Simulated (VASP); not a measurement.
# Cutoff convergence: PbSO3

System: PbSO3, a cell derived from the structure in space group 11 by a strain and random displacements, 10 atoms in the cell.

```
CELL_PARAMETERS angstrom
4.33824 0.05697 -0.04510
0.06744 5.21640 0.01642
-1.78648 -0.00372 6.08929
ATOMIC_POSITIONS crystal
Pb 0.11642 0.09445 0.35108
Pb 0.82976 0.60080 0.78471
S 0.55740 0.59916 0.22962
S 0.38887 0.07559 0.88446
O 0.20063 0.60409 0.20357
O 0.73419 0.09283 0.91543
O 0.65825 0.37806 0.38821
O 0.26001 0.87211 0.74046
O 0.25811 0.32917 0.73589
O 0.67917 0.81595 0.38468
```

Theory: VASP, PBE, plane waves, standard recommended PAW potentials.

Orbitals from an earlier step on the same cell; potentials Pb_d S O; PREC = Accurate; k-mesh 3×2×2 Γ-centred; Fermi–Dirac smearing of 0.15 eV; no spin polarisation; no spin–orbit coupling.

At 520 eV the pressure at a fixed basis is 16.41 GPa. Another run of the series gave 15.83 GPa at a fixed basis and an energy -1.5 meV/atom from the top run.

Task: Which cutoff did it use?
A. 400 eV
B. 460 eV

Result: B. The series:

| cutoff (eV) | E − E(top) (meV/atom) | pressure at fixed basis (GPa) | rms force change (meV/Å) |
| --- | --- | --- | --- |
| 400 | -11.1 | 12.27 | 24.3 |
| 460 | -1.5 | 15.83 | 1.7 |
| 520 | 0.0 | 16.41 | 0.0 |

The k-mesh is coarse, so these values belong to this mesh and can lie far from the converged ones. Spin–orbit coupling is left out, which matters for 6p elements such as Tl, Pb and Bi.

TOTEN holds a cutoff-dependent correction for the basis error of the free atoms, and the grids can change too, so it isn't variational and can rise with the cutoff.

Time and hardware: 3 timed runs behind this (inputs of 10 atoms) took 13 to 26 s of wall time each, on one MPI rank (processor not recorded). Launch command: `vasp_std`. The hosts were shared with other jobs, which can slow a run.
